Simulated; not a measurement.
Al10Si2O19, one structure, two calculations

Cell: a Materials Project structure (computed, not necessarily an observed phase), atoms as given.

```yaml
crystal:
  lattice:
    - [7.55596, 0.00000, 0.00000]
    - [0.00000, 2.93896, 0.00000]
    - [-0.19526, 0.00000, 15.97369]
  atoms:
    - { symbol: Al, position: [0.96366, 0.00000, 0.99535] }
    - { symbol: Al, position: [0.23962, 0.50000, 0.11404] }
    - { symbol: Al, position: [0.34152, 0.50000, 0.41508] }
    - { symbol: Al, position: [0.64403, 0.50000, 0.09536] }
    - { symbol: Al, position: [0.83172, 0.50000, 0.83061] }
    - { symbol: Al, position: [0.64440, 0.50000, 0.57769] }
    - { symbol: Al, position: [0.73534, 0.50000, 0.39653] }
    - { symbol: Al, position: [0.48842, 0.00000, 0.25598] }
    - { symbol: Al, position: [0.00914, 0.00000, 0.51012] }
    - { symbol: Al, position: [0.49421, 0.00000, 0.74177] }
    - { symbol: Si, position: [0.33370, 0.50000, 0.93693] }
    - { symbol: Si, position: [0.12959, 0.50000, 0.68146] }
    - { symbol: O, position: [0.86075, 0.00000, 0.41364] }
    - { symbol: O, position: [0.85102, 0.00000, 0.89025] }
    - { symbol: O, position: [0.97890, 0.50000, 0.74875] }
    - { symbol: O, position: [0.35878, 0.50000, 0.20586] }
    - { symbol: O, position: [0.32835, 0.50000, 0.72536] }
    - { symbol: O, position: [0.42868, 0.50000, 0.03147] }
    - { symbol: O, position: [0.62025, 0.50000, 0.30153] }
    - { symbol: O, position: [0.55306, 0.50000, 0.47367] }
    - { symbol: O, position: [0.61769, 0.50000, 0.78429] }
    - { symbol: O, position: [0.15582, 0.50000, 0.48163] }
    - { symbol: O, position: [0.83283, 0.50000, 0.03237] }
    - { symbol: O, position: [0.12201, 0.50000, 0.95184] }
    - { symbol: O, position: [0.87343, 0.50000, 0.55724] }
    - { symbol: O, position: [0.12158, 0.00000, 0.09138] }
    - { symbol: O, position: [0.12954, 0.00000, 0.62794] }
    - { symbol: O, position: [0.34199, 0.00000, 0.35479] }
    - { symbol: O, position: [0.63159, 0.00000, 0.15254] }
    - { symbol: O, position: [0.38464, 0.00000, 0.89030] }
    - { symbol: O, position: [0.58014, 0.00000, 0.63307] }
```

Atom numbers follow the list; atoms alike are taken as one site, whose name carries the number of the first.

First run. All values are calculated (DFT, PBE, plane waves and PAW, scalar-relativistic, 420 eV cutoff, Γ-centred 3×7×2 k-points, Fermi–Dirac smearing 0.02 eV), not measured.

```tsv
site	atom	V_zz (10²¹ V/m²)	η
Al5	5	0.53	0.95
Al6	6	-0.80	0.17
Al8	8	1.06	1.00
Si11	11	2.26	0.60
Si12	12	-3.66	0.59
O14	14	-5.46	0.20
O15	15	7.97	0.08
O21	21	-5.23	0.40
O22	22	-5.36	0.01
O23	23	-6.10	0.23
O25	25	-4.02	0.26
O26	26	-4.91	0.17
O29	29	-4.93	0.25
O31	31	-5.83	0.23
```

Second run. The same atoms and settings, except that the functional is r2SCAN and the cutoff is 500 eV.

Problem. Given the first result, estimate the second.

Solution. 

```tsv
site	atom	V_zz	η	change of V_zz
Al5	5	0.51	0.96	-0.02
Al6	6	-0.82	0.13	-0.02
Al8	8	-1.05	0.98	–
Si11	11	2.22	0.61	-0.04
Si12	12	-3.68	0.59	-0.02
O14	14	-5.23	0.21	+0.23
O15	15	7.80	0.11	-0.17
O21	21	-5.06	0.47	+0.17
O22	22	-5.17	0.05	+0.19
O23	23	-5.96	0.21	+0.14
O25	25	-4.03	0.21	-0.01
O26	26	-4.74	0.20	+0.17
O29	29	-4.77	0.29	+0.16
O31	31	-5.56	0.24	+0.27
```

The largest change of V_zz along a kept axis is on O31, from -5.83 to -5.56. In per cent, |V_zz| changes by -3 to +2 on Al, -2 to +1 on Si, -5 to 0 on O (all sites that start above 0.5, bar those whose gradient vanishes or changes sign or whose main axis turns by over 40°). On Al8 the largest principal value lies along another axis in the second run, so the two V_zz can't be compared directly. The table leaves out 17 of the 31 sites, with |V_zz| up to 10.34; their tensors move by 0.18 at most along any direction. The statements above cover all sites.

For the second run: At this cell the r2SCAN pressure is -5 GPa, so with r2SCAN the cell would shrink if it were relaxed. The entry's cell may itself be off. The largest force is 0.5 eV/Å, so the atoms aren't at the calculated equilibrium and relaxing them would move these values. With these PAW files V_zz is typically within 2 to 3 % of all-electron values, but misses above 10 % occur on Al.

Time and hardware: of two timed runs behind this (inputs of 31 atoms), the shorter took 50 s of wall time and the longer 97 s, on one thread of Intel Xeon 6975P-C (Granite Rapids). Launch command: `dft run input.yaml --threads 1 --pin off --max-ram 2560MiB --backend cpu --events-out ev --progress --plain --runs-dir out`. The hosts were shared, and the program was a development build.
